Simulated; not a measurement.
# NiBi (P6_3/mmc): convergence with smearing width

Aim: find how far smearing width must go before the results for NiBi settle, at PBEsol. This setting moves, with any that are tied to it; all else stays.

Program: an electronic-structure code. These are calculated values, not measurements. Logs are shortened: lines on timing, memory, paths and dates and some standing lists are left out, and cuts for length are marked.

## 1. The crystal as given

The structure is hexagonal, space group P6_3/mmc (No. 194). The conventional cell has a = 4.118 Å, b = 4.118 Å, c = 5.244 Å, α = 90.00°, β = 90.00°, γ = 120.00°. Around Bi (site symmetry -6m2) lie 6 Ni at 2.71 Å. Around Ni (site symmetry -3m) lie 2 Ni at 2.62 Å and 6 Bi at 2.71 Å.

The cell comes from a database or a generator and needn't be the stable form of this composition.

## 2. With smearing width 0.3 eV

The input, input.yaml:

```yaml
crystal:
  lattice:
    - [4.1179380196, 0.0, 0.0]
    - [-2.0589690098, 3.5662389362, 0.0]
    - [0.0, 0.0, 5.24380966]
  atoms:
    - { symbol: Bi, position: [0.6666666667, 0.3333333333, 0.75] }
    - { symbol: Bi, position: [0.3333333333, 0.6666666667, 0.25] }
    - { symbol: Ni, position: [0.0, 0.0, 0.0], spin: 1.0, spin_axis: [1.0, 0.0, 0.0] }
    - { symbol: Ni, position: [0.0, 0.0, 0.5], spin: 1.0, spin_axis: [1.0, 0.0, 0.0] }
hamiltonian:
  xc: pbesol
  pseudopotentials: { kind: paw_fr }
magnetization:
  noncollinear: true
  spin_orbit: true
kpoints:
  mp_grid: { grid: [6, 6, 4] }
scf:
  occupations: { method: gaussian, width: 0.3 }
output:
  forces: true
  stress: true
  eigenvalues: true
```

Potentials or basis: built-in PAW.

Command:

```console
dft run input.yaml --threads 2 --pin off --max-ram 5632MiB --backend cpu --events-out ev --progress --plain --runs-dir out
```

Wall time 56 s (2 threads of Arm Neoverse V2, shared host); peak memory 0.89 GiB.

Results:

| Item | Value |
| --- | --- |
| Free energy | -36176.3438 eV |
| Pressure | -1.7 GPa |
| Band gap on the k mesh | none (metal or under the smearing width) |
| Net moment | 0.00 μB per cell |
| Absolute moment | 0.00 μB per cell |

## 3. With smearing width 0.2 eV

Edit input.yaml of step 2 so:

```diff
@@ -19,3 +19,3 @@
 scf:
-  occupations: { method: gaussian, width: 0.3 }
+  occupations: { method: gaussian, width: 0.2 }
 output:
```

Potentials or basis: built-in PAW.

Command:

```console
dft run input.yaml --threads 2 --pin off --max-ram 5632MiB --backend cpu --events-out ev --progress --plain --runs-dir out
```

Run time: 56 s. Hardware: 2 threads of Arm Neoverse V2, shared host; peak memory 0.88 GiB.

Results:

```yaml
Free_energy: -36176.3059 eV
Pressure: -1.8 GPa
Band_gap_on_the_k_mesh: none (metal or under the smearing width)
Net_moment: 0.00 μB per cell
Absolute_moment: 0.00 μB per cell
```

## 4. With smearing width 0.15 eV

Edit input.yaml of step 3 so:

```diff
@@ -19,3 +19,3 @@
 scf:
-  occupations: { method: gaussian, width: 0.2 }
+  occupations: { method: gaussian, width: 0.15 }
 output:
```

Command:

```console
dft run input.yaml --threads 2 --pin off --max-ram 5632MiB --backend cpu --events-out ev --progress --plain --runs-dir out
```

Wall time 58 s (2 threads of Arm Neoverse V2, shared host); peak memory 0.88 GiB.

Results:

```
Free energy            : -36176.2920 eV
Pressure               : -1.8 GPa
Band gap on the k mesh : none (metal or under the smearing width)
Net moment             : 0.00 μB per cell
Absolute moment        : 0.00 μB per cell
```

## 5. With smearing width 0.1 eV

Edit input.yaml of step 4 so:

```diff
@@ -19,3 +19,3 @@
 scf:
-  occupations: { method: gaussian, width: 0.15 }
+  occupations: { method: gaussian, width: 0.1 }
 output:
```

Command:

```console
dft run input.yaml --threads 2 --pin off --max-ram 5632MiB --backend cpu --events-out ev --progress --plain --runs-dir out
```

It took 59 s on 2 threads of Arm Neoverse V2, shared host; peak memory 0.89 GiB.

What came out:

```
Free energy            : -36176.2813 eV
Pressure               : -1.8 GPa
Band gap on the k mesh : none (metal or under the smearing width)
Net moment             : 0.00 μB per cell
Absolute moment        : 0.00 μB per cell
```

## 6. With smearing width 0.05 eV

Edit input.yaml of step 5 so:

```diff
@@ -19,3 +19,3 @@
 scf:
-  occupations: { method: gaussian, width: 0.1 }
+  occupations: { method: gaussian, width: 0.05 }
 output:
```

Potentials or basis: built-in PAW.

Command:

```console
dft run input.yaml --threads 2 --pin off --max-ram 5632MiB --backend cpu --events-out ev --progress --plain --runs-dir out
```

It took 59 s on 2 threads of Arm Neoverse V2, shared host; peak memory 0.88 GiB.

It converged, with:

```
Free energy            : -36176.2736 eV
Pressure               : -1.8 GPa
Band gap on the k mesh : none (metal or under the smearing width)
Net moment             : 0.00 μB per cell
Absolute moment        : 0.00 μB per cell
```

## 7. With smearing width 0.025 eV

Edit input.yaml of step 6 so:

```diff
@@ -19,3 +19,3 @@
 scf:
-  occupations: { method: gaussian, width: 0.05 }
+  occupations: { method: gaussian, width: 0.025 }
 output:
```

Command:

```console
dft run input.yaml --threads 2 --pin off --max-ram 5632MiB --backend cpu --events-out ev --progress --plain --runs-dir out
```

It took 65 s on 2 threads of Arm Neoverse V2, shared host; peak memory 0.88 GiB.

The run converged. Its results:

| Property | Result |
| --- | --- |
| Free energy | -36176.2713 eV |
| Pressure | -1.8 GPa |
| Band gap on the k mesh | none (metal or under the smearing width) |
| Net moment | 0.00 μB per cell |
| Absolute moment | 0.00 μB per cell |

## 8. With smearing width 0.01 eV

Edit input.yaml of step 7 so:

```diff
@@ -19,3 +19,3 @@
 scf:
-  occupations: { method: gaussian, width: 0.025 }
+  occupations: { method: gaussian, width: 0.01 }
 output:
```

Command:

```console
dft run input.yaml --threads 2 --pin off --max-ram 5632MiB --backend cpu --events-out ev --progress --plain --runs-dir out
```

Wall time 75 s (2 threads of Arm Neoverse V2, shared host); peak memory 0.88 GiB.

Results (log left out):

| Item | Value |
| --- | --- |
| Free energy | -36176.2707 eV |
| Pressure | -1.9 GPa |
| Band gap on the k mesh | none (metal or under the smearing width) |
| Net moment | 0.06 μB per cell |
| Absolute moment | 0.07 μB per cell |

## 9. With smearing width 0.005 eV

Edit input.yaml of step 8 so:

```diff
@@ -19,3 +19,3 @@
 scf:
-  occupations: { method: gaussian, width: 0.01 }
+  occupations: { method: gaussian, width: 0.005 }
 output:
```

Potentials or basis: built-in PAW.

Command:

```console
dft run input.yaml --threads 2 --pin off --max-ram 5632MiB --backend cpu --events-out ev --progress --plain --runs-dir out
```

The program printed:

```text
Warning: output.stress: scf.convergence.dr2_threshold = 1e-7 eV (the SCF's general default) is looser than the 4e-10 eV advised for a printed stress (1e-10 eV for each atom of the cell: 4). What an SCF threshold leaves in a stress goes as its square root, and in the free energy as the threshold itself, and one threshold admits the most on a small cell: of the crystals measured, under no hybrid functional and no lock of the moments, on runs that ended without the residual-converged pass, on stresses that held no estimate of that error, the worst erred by over 100 MPa in a component at 1e-7 eV an atom and by under 5 at 1e-10. Set scf.convergence.dr2_threshold to 4e-10 eV or tighter. The threshold is an SCF's pass mark: one that does not reach it within its budget of iterations ends unconverged, or closes short of it on a stop that the run arms, and scf.convergence.dr2_threshold's page says what that costs each kind of run
Warning: RAYON_NUM_THREADS=2 ignored (pool sized by the plan → 2); use --threads N
Engine: dft, aarch64-unknown-linux-gnu
Pseudopotentials: kind: paw_fr
Pseudopotential: Bi, paw_fr, valence charge 15, recommended cutoff 420 eV (normal), Bi.paw#standard-fr
Pseudopotential: Ni, paw_fr, valence charge 18, recommended cutoff 420 eV (normal), Ni.paw#standard-fr
Functional definition: PBEsol
  exchange = pbesol_x
  correlation = pbesol_c
Crystal: 4 atoms, lattice volume = 77.008 Å³
Basis set: ecut = 420 eV, 1481 PW (Γ), exchange–correlation on 60×60×72 points (8 copies of the dense FFT grid, shifted against one another)
Bands: 80, of which v1, the nominal top of the filled ones, is band 66 counted from 1 (65 counted from 0)
Symmetry: 4 space group operations + 4 with time reversal
Magnetic group: BNS 63.463 (UNI 561), of the structure as read, at distance tolerance 4.3e-5 Å
k-points: 39 of 144 (time reversal used)
Projection manifold: j_resolved (fully-relativistic pseudo-atomic orbitals)
Non-local potential: Bi, projectors of the file, l = 0: 2, l = 1: 4, l = 2: 4, l = 3: 4
Non-local potential: Ni, projectors of the file, l = 0: 3, l = 1: 4, l = 2: 6, l = 3: 2
[... 47 lines left out ...]
Internal energy: -36176.270516 eV  (E = F + TS)
E sigma→0 (E₀):  -36176.270552 eV
Entropy (-TS):   -0.000074 eV (-0.018 meV/atom)
Fermi energy:    14.566211 eV
--- Per-component energies (eV) ---
  E_band       = -759.021065
  E_kinetic    = 1181.567107
  E_local      = -11378.668594  (includes V_loc(G=0)·N_el)
  E_nonlocal   = 2413.026651
  E_hartree    = 4591.137169
  E_xc         = -468.988762
  E_vxc        = -506.226878  (∫ρ·V_xc dr)
  E_paw        = -24308.411147  (= ΣΔE_a)
  E_vpaw       = -1650.993925  (= ΣTr[D̂ρ^β])
  E_aug_tail   = 0.000141  (compensation charges beyond the density's cutoff)
  E_ewald      = -8206.534216
  E_core_change = 0.601134  (= ΣΔE_core)
  E_smearing   = -0.000074  (= −TS)
  E_closure    = 0.000000  (closes the sum)
  Σ components = -36176.270589   (vs F -36176.270589, Δ=0.00e0)
--- Forces (eV/Å), atoms counted from 1 ---
  atom   1  Bi     0.00000000     0.00004906    -0.00000000
  atom   2  Bi     0.00000000    -0.00004906    -0.00000000
  atom   3  Ni     0.00000000     0.00000000     0.00000000
  atom   4  Ni     0.00000000     0.00000000     0.00000000
  max |Σ_I F_I| component: 6.94e-18 eV/Å
--- Stress (GPa, compression-positive) ---
       -1.784763       0.000000       0.000000
        0.000000      -1.785249      -0.000000
        0.000000       0.000000      -1.983615
  P = ⅓ Tr σ = -1.8512 GPa (-18.512 kbar)
--- Band table (eV; the first three rows and the last of 39) ---
  k-point 0: bands = ["-88.0548", "-88.0491", "-88.0293", "-88.0236", "-50.1097", "-50.0963", "-50.0927", "-50.0799", "-47.9356", "-47.9121", "-47.9075", "-47.9065", "-47.8985", "-47.8971", "-47.8884", "-47.8638", "-9.6549", "-9.6543", "-9.6267", "-9.6267", "-9.6069", "-9.6069", "-9.6058", "-9.6052", "-6.7057", "-6.7057", "-6.6591", "-6.6580", "-6.6395", "-6.6395", "-6.6359", "-6.6350", "-6.6338", "-6.6338", "-6.5853", "-6.5853", "1.2412", "1.2476", "4.9281", "4.9330", "8.8238", "8.8354", "10.9782", "10.9791", "11.3894", "11.3894", "11.8054", "11.8407", "12.4651", "12.4651", "12.4851", "12.4851", "12.8864", "12.8864", "13.0286", "13.0294", "13.5023", "13.5031", "13.5923", "13.5923", "14.2444", "14.2450", "14.6661", "14.7119", "15.9703", "15.9703", "16.5248", "16.5249", "17.4001", "17.4053", "17.4874", "17.4874", "18.0973", "18.1095", "18.8063", "18.8145", "21.2844", "21.2854", "21.6303", "21.6303"]
  k-point 1: bands = ["-88.0540", "-88.0499", "-88.0284", "-88.0244", "-50.1071", "-50.0952", "-50.0938", "-50.0822", "-47.9293", "-47.9075", "-47.9073", "-47.9057", "-47.8993", "-47.8962", "-47.8941", "-47.8704", "-9.6475", "-9.6469", "-9.6240", "-9.6240", "-9.6129", "-9.6122", "-9.6099", "-9.6099", "-6.6882", "-6.6882", "-6.6732", "-6.6726", "-6.6627", "-6.6621", "-6.6202", "-6.6198", "-6.6105", "-6.6100", "-6.6030", "-6.6030", "1.5679", "1.5742", "3.9339", "3.9398", "10.0685", "10.0791", "11.2951", "11.2983", "11.5789", "11.5789", "12.0123", "12.0483", "12.4689", "12.4690", "12.5531", "12.5531", "12.6043", "12.6044", "12.6853", "12.6853", "13.2491", "13.2495", "13.3173", "13.3173", "14.2688", "14.3072", "14.7430", "14.7446", "16.4360", "16.4362", "16.4476", "16.4476", "16.7436", "16.7502", "17.4789", "17.4789", "18.0880", "18.0973", "19.2030", "19.2158", "20.7272", "20.7279", "20.9678", "20.9678"]
  k-point 2: bands = ["-88.0520", "-88.0520", "-88.0264", "-88.0264", "-50.1011", "-50.1011", "-50.0880", "-50.0880", "-47.9149", "-47.9149", "-47.9043", "-47.9043", "-47.9002", "-47.9002", "-47.8857", "-47.8857", "-9.6300", "-9.6300", "-9.6293", "-9.6293", "-9.6172", "-9.6172", "-9.6172", "-9.6172", "-6.6778", "-6.6778", "-6.6772", "-6.6772", "-6.6457", "-6.6457", "-6.6457", "-6.6457", "-6.6046", "-6.6046", "-6.6042", "-6.6042", "2.5190", "2.5190", "2.5253", "2.5253", "11.4894", "11.4894", "11.4929", "11.4929", "12.0742", "12.0742", "12.0742", "12.0742", "12.2244", "12.2244", "12.2509", "12.2509", "12.9078", "12.9078", "12.9081", "12.9081", "12.9209", "12.9209", "12.9212", "12.9212", "14.1306", "14.1306", "14.1460", "14.1460", "16.1649", "16.1649", "16.1655", "16.1655", "17.2014", "17.2014", "17.2014", "17.2014", "19.3327", "19.3327", "19.3461", "19.3461", "20.5187", "20.5187", "20.5188", "20.5188"]
  k-point 38: bands = ["-88.0520", "-88.0520", "-88.0264", "-88.0264", "-50.1011", "-50.1011", "-50.0880", "-50.0880", "-47.9150", "-47.9150", "-47.9044", "-47.9044", "-47.9004", "-47.9004", "-47.8857", "-47.8857", "-9.6360", "-9.6360", "-9.6303", "-9.6303", "-9.6058", "-9.6058", "-9.6010", "-9.6010", "-6.6814", "-6.6814", "-6.6635", "-6.6635", "-6.6369", "-6.6369", "-6.6272", "-6.6272", "-6.6072", "-6.6072", "-6.5973", "-6.5973", "3.7141", "3.7141", "3.7203", "3.7203", "9.0242", "9.0242", "9.0493", "9.0493", "11.0405", "11.0405", "11.1822", "11.1822", "12.2709", "12.2709", "12.3581", "12.3581", "12.8319", "12.8319", "12.8679", "12.8679", "12.9750", "12.9750", "13.0470", "13.0470", "13.2936", "13.2936", "13.3114", "13.3114", "13.9558", "13.9558", "13.9828", "13.9828", "17.4676", "17.4676", "17.8277", "17.8277", "20.0930", "20.0930", "20.3396", "20.3396", "22.6640", "22.6640", "22.6772", "22.6772"]
```

It took 78 s on 2 threads of Arm Neoverse V2, shared host; peak memory 0.88 GiB.

Results:

| Quantity | Value |
| --- | --- |
| Free energy | -36176.2706 eV |
| Pressure | -1.9 GPa |
| Band gap on the k mesh | none (metal or under the smearing width) |
| Net moment | 0.07 μB per cell |
| Absolute moment | 0.07 μB per cell |

## 10. Result

```
smearing width  energy less the tightest run, at zero smearing (meV/atom)  pressure (GPa)  absolute moment (μB)  SCF cycles  CPU time (s)  peak memory (GiB)
        0.3 eV                                                      -1.66           -1.68                  0.00          15           110               0.89
        0.2 eV                                                      -1.05           -1.76                  0.00          15           110               0.88
       0.15 eV                                                      -0.78           -1.79                  0.00          16           120               0.88
        0.1 eV                                                      -0.40           -1.80                  0.00          16           120               0.89
       0.05 eV                                                      -0.01           -1.81                  0.00          17           120               0.88
      0.025 eV                                                       0.01           -1.84                  0.00          19           130               0.88
       0.01 eV                                                      -0.01           -1.85                  0.07          21           150               0.88
      0.005 eV                                                       0.00           -1.85                  0.07          21           160               0.88
```

Against the tightest run, the energy stays within 1 meV/atom from 0.15 eV on; the pressure stays within 0.1 GPa from 0.2 eV on; the absolute moment stays within 0.02 μB from 0.01 eV on. Narrower smearing needs a denser k mesh, so at a fixed mesh the narrowest width isn't the most accurate. The tightest run that finished is the yardstick and may itself not be fully converged.

Caveats: the PAW data sets come from PBE, with cores solved anew for the run's functional, which leaves a small shift of forces and pressure; the starting moments weren't kept; the thresholds are loose for stress.
